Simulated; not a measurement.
Tl2MoO4: a ladder of calculations

Cell of run 1: a computed structure from the Materials Project (it need not be an observed phase).

```cif
data_Tl2MoO4
_symmetry_space_group_name_H-M 'P-3m1'
_symmetry_Int_Tables_number 164
_cell_length_a 6.1820
_cell_length_b 6.1820
_cell_length_c 8.3099
_cell_angle_alpha 90.000
_cell_angle_beta 90.000
_cell_angle_gamma 120.000
loop_
_atom_site_label
_atom_site_type_symbol
_atom_site_symmetry_multiplicity
_atom_site_Wyckoff_symbol
_atom_site_fract_x
_atom_site_fract_y
_atom_site_fract_z
Tl1 Tl 2 d 0.3333 0.6667 0.3198
Tl2 Tl 1 b 0.0000 0.0000 0.5000
Tl4 Tl 1 a 0.0000 0.0000 0.0000
Mo Mo 2 d 0.6667 0.3333 0.1833
O7 O 6 i 0.1784 0.3569 0.7430
O8 O 2 d 0.6667 0.3333 0.9698
```

One atom of each set is listed.

All runs are DFT with the program (plane waves and PAW, scalar-relativistic unless spin–orbit coupling is named, Γ-centred meshes, Fermi–Dirac smearing where given) in this cell.

Run 1: PBE, atoms as given; 420 eV, 5×5×3 k-points, smearing 0.02 eV.
Run 2: r2SCAN, atoms as given; 500 eV, 5×5×3 k-points, smearing 0.02 eV.
Run 3: PBE with spin–orbit coupling, atoms as given; 420 eV, 5×5×3 k-points, smearing 0.02 eV.

```json
{"run": "1", "Tl1 V_zz (η)": "-21.9 (0.00)", "Tl2 V_zz (η)": "-11.22 (0.00)", "Tl4 V_zz (η)": "-11.98 (0.00)", "O7 V_zz (η)": "0.87 (0.68)", "O8 V_zz (η)": "3.09 (0.00)"}
{"run": "2", "Tl1 V_zz (η)": "?", "Tl2 V_zz (η)": "?", "Tl4 V_zz (η)": "?", "O7 V_zz (η)": "?", "O8 V_zz (η)": "?"}
{"run": "3", "Tl1 V_zz (η)": "-22.7 (0.00)", "Tl2 V_zz (η)": "-11.70 (0.00)", "Tl4 V_zz (η)": "-12.60 (0.00)", "O7 V_zz (η)": "0.87 (0.67)", "O8 V_zz (η)": "3.27 (0.00)"}
```

V_zz in 10²¹ V/m²; 5 of the 6 sets of like atoms are followed.

(1) Estimate the row of run 2.

## Answers

(1) Tl1: -22.2 (0.00); Tl2: -11.14 (0.00); Tl4: -11.64 (0.00); O7: 1.03 (0.58); O8: 3.14 (0.00). It lies nearest to run 1, from whose tensors on these sites it differs by 0.35 at most (largest principal value of the difference, on Tl1). Taken one at a time, spin–orbit coupling moves the tensors on these sites by up to 0.83 (largest principal value of the change, on Tl1), the functional (r2SCAN with its higher cutoff) by 0.35 (Tl1).

In runs 1, 3 the atoms aren't at the calculated equilibrium (largest force 0.43, 0.43 eV/Å).

Cost: 3 timed runs behind this (inputs of 14 atoms) took 24 s to 2.8 min of wall time each, on one thread of Intel Xeon Platinum 8259CL (Skylake/Cascade Lake). Launch command: `dft run input.yaml --threads 1 --pin off --max-ram 2560MiB --backend cpu --events-out ev --progress --plain --runs-dir out`. The hosts were shared, and the program was a development build.
